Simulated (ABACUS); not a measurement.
# InAs under changes of volume

One of the cells (28.529 Å³/atom); the others are scaled copies at fixed shape and fractional positions:

```xyz
4
Lattice="4.3114 0.0000 0.0000 -2.1557 3.7338 0.0000 0.0000 0.0000 7.0888" Properties=species:S:1:pos:R:3 pbc="T T T"
In    0.0000    2.4892    0.0042
In    2.1557    1.2446    3.5486
As    0.0000    2.4892    2.6577
As    2.1557    1.2446    6.2021
```

Measurements of this composition are mostly on another form, of space group No. 216.

```yaml
Program: ABACUS 3.10.1
Functional: PBEsol
Potentials_or_basis: PseudoDojo NC SR 0.4.1 PBEsol standard
Cutoff: 1143 eV
Density_cutoff: 4572 eV
Basis: plane waves
k_mesh: 7 × 7 × 4
Occupations: fermi-dirac, width 0.05 eV
Spin: no spin polarisation
```

```csv
volume (Å³/atom),energy over the lowest point (meV/atom),pressure (GPa),largest force (eV/Å)
26.817,13.28,3.2,0.018
27.387,4.28,1.8,0.012
27.958,0.02,0.6,0.006
28.529,0.00,-0.5,0.001
29.099,3.75,-1.5,0.003
29.670,?,?,?
30.240,20.94,-3.2,0.008
```

What does the run at 29.670 Å³/atom give?

Energy over the lowest point 10.85 meV/atom; pressure -2.4 GPa; largest force 0.004 eV/Å.

Worked out: A Birch-Murnaghan fit of order 3 (a polynomial in V^(-2/3)) to the other rows has its minimum at 28.24 Å³/atom with B0 = V·E''(V) = 55 GPa and B' = 4.8 at fixed shape and positions, which overstates the stiffness. It gives 10.86 meV/atom at 29.670 Å³/atom, against the run's 10.85, and -dE/dV = -2.4 GPa, against -2.4.

Energies are extrapolated to zero smearing.

Run times: 7 timed runs behind this (PBEsol equation of state; inputs of 4 atoms) needed 16 to 21 s of wall time each (median 16 s), on 4 MPI ranks of AMD EPYC 9R45 (Zen 5). Launch command: `OMP_NUM_THREADS=1 mpirun -np 4 abacus > log`. The hosts were shared, so the times are rough.
